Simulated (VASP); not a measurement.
# Find the fault: FeO, DFT+U run

FeO, Fm-3m (no. 225), 4 atoms in the cell. PBE, DFT+U; PAW potentials Fe, O (PBE set).

VASP stops with «internal error in RAD_INT: RHOPS /= RHOAE».

The input:

INCAR:
```
ALGO     = Normal         # electronic algorithm
AMIX     = 1.5          
AMIX_MAG = 3.0          
BMIX     = 3            
BMIX_MAG = 3            
EDIFF    = 1E-6           # SCF threshold, eV
ENCUT    = 400            # plane-wave cutoff, eV
GGA      = PE             # functional
IMIX     = 1            
ISIF     = 2              # what is computed and relaxed
ISMEAR   = 0              # smearing method
ISPIN    = 2              # spin polarisation
LASPH    = T              # aspherical terms in the spheres
LCHARG   = F              # write CHGCAR
LDAU     = T              # DFT+U
LDAUJ    = 0 0          
LDAUL    = 2 -1           # shell
LDAUPRINT= 1            
LDAUTYPE = 2            
LDAUU    = 5 0            # U, eV
LMAXMIX  = 4              # l up to which the mixer works
LORBIT   = 11             # projections on sites
LREAL    = F              # projectors in reciprocal space
LWAVE    = F              # write WAVECAR
MAGMOM   = 4 -4 0 0       # initial moments
NELM     = 60             # most SCF steps
PREC     = Accurate       # precision mode
SIGMA    = 0.05           # smearing width, eV
```

KPOINTS:
```
Automatic mesh
0
Gamma
  9 9 5
  0 0 0
```

POSCAR:
```
FeO
1.0
    0.0000000000      2.1554000000      2.1554000000
    2.1554000000      0.0000000000      2.1554000000
    2.1554000000      4.3108000000     -2.1554000000
Fe O
2 2
Direct
    0.0000000000      0.0000000000      0.0000000000
    0.0000000000      0.5000000000      0.5000000000
    0.5000000000      0.7500000000      0.2500000000
    0.5000000000      0.2500000000      0.7500000000
```

Commands:
```
cat potpaw_PBE.64/Fe/POTCAR potpaw_PBE.64/O/POTCAR > POTCAR
mpirun -np 4 vasp_std > vasp.out
```

## Answer

Cause: mixing far too strong.

Changes that mend it:
```
- AMIX = 1.5
- BMIX = 3
- AMIX_MAG = 3.0
- BMIX_MAG = 3
- IMIX = 1
+ AMIX = 0.2
+ BMIX = 0.0001
+ AMIX_MAG = 0.8
+ BMIX_MAG = 0.0001
```

The faulty run was also given a lower NELM, to keep it short.

Timing: 3 timed runs behind this (inputs of 4 atoms; 1 unconverged or failed) lasted 65 s to 45 min of wall time each, on 4 MPI ranks of Intel Xeon Platinum 8375C (Ice Lake). Of these: PBE+U relaxation, 45 min. The hosts were shared, so the times are rough.
